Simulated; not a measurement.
# LiPb (R-3m), an elastic constant from a strain scan

Theory: DFT r2SCAN, scalar-relativistic, plane waves, PAW. The runs took a 500 eV cutoff, a Γ-centred 12×12×12 mesh and Gaussian smearing (0.15 eV). Spin–orbit coupling is left out, which can shift energies with elements as heavy as these. No spin polarisation. Energies are free energies at this smearing, counted from the undisturbed cell; pressure is positive in compression.

The starting cell (as given, not relaxed at this level; it stands at 0.1 GPa, and it needn't be the usual structure):

```
Li Pb
1.0
     2.49350    1.43962    2.06267
    -2.49350    1.43962    2.06267
     0.00000   -2.87925    2.06267
Li Pb
1 1
Direct
  0.50000 0.50000 0.50000
  0.00000 0.00000 0.00000
```

The cell is strained by ε times the Voigt pattern (1, 0, 0, 0, 0, 0) (xx, yy, zz, yz, xz, xy; engineering shear) with fractional coordinates fixed. The cell holds 2 atoms in V0 = 44.43 Å³. The stress column is τ = (1/V0) dE/dε, got from the stress tensor σ (compression positive) at each point as −det(1 + εP) σ : P(1 + εP)⁻¹, with P the pattern as a tensor.

| ε | ΔE (meV/atom) | τ (GPa) |
| --- | --- | --- |
| -0.1000 | 46.547 | -7.360 |
| -0.0750 | 25.595 | -4.905 |
| -0.0500 | 11.646 | -3.194 |
| -0.0250 | 3.323 | -1.648 |
| 0.0000 | 0.000 | -0.272 |
| 0.0250 | 1.373 | 1.033 |
| 0.0500 | 6.893 | 2.110 |
| 0.0750 | 15.726 | 2.959 |
| 0.0875 | 21.187 | 3.339 |
| 0.1000 | ? | ? |

**Question.** Which combination of elastic constants does this scan measure, and how large is it?

**Answer.** For small ε, τ = τ0 + Kε with K = pᵀCp, which for this pattern is C11 in the Cartesian frame shown. The parabola through τ at ε = -0.0250, 0 and 0.0250 has slope K = 54 GPa at zero. The energies per cell, E = NΔE, of the same two points give K = 2[E(ε₊)/ε₊ − E(ε₋)/ε₋]/[(ε₊ − ε₋)V0] = 54 GPa, in agreement.

**Question.** Predict the withheld row at ε = 0.1000 from the harmonic law, and compare.

**Answer.** ΔE = V0(τ0 ε + Kε²/2)/N = 33.400 meV/atom and τ = 5.09 GPa. The calculation gives 27.287 meV/atom and 3.70 GPa: the energy lies 18 % below the harmonic value, as bonds soften when stretched.

In a metal these slopes depend on the k mesh and the smearing.

Time and hardware: 10 of the runs behind this (r2SCAN single point; inputs of 2 atoms) took 23 to 39 s of wall time each (median 34 s), on one thread of Arm Neoverse V1 or Arm Neoverse V2. Launch command: `dft run input.yaml --threads 1 --pin off --max-ram 2560MiB --backend cpu --events-out ev --progress --plain --runs-dir out`. The hosts were shared with other jobs. The program was a development build.
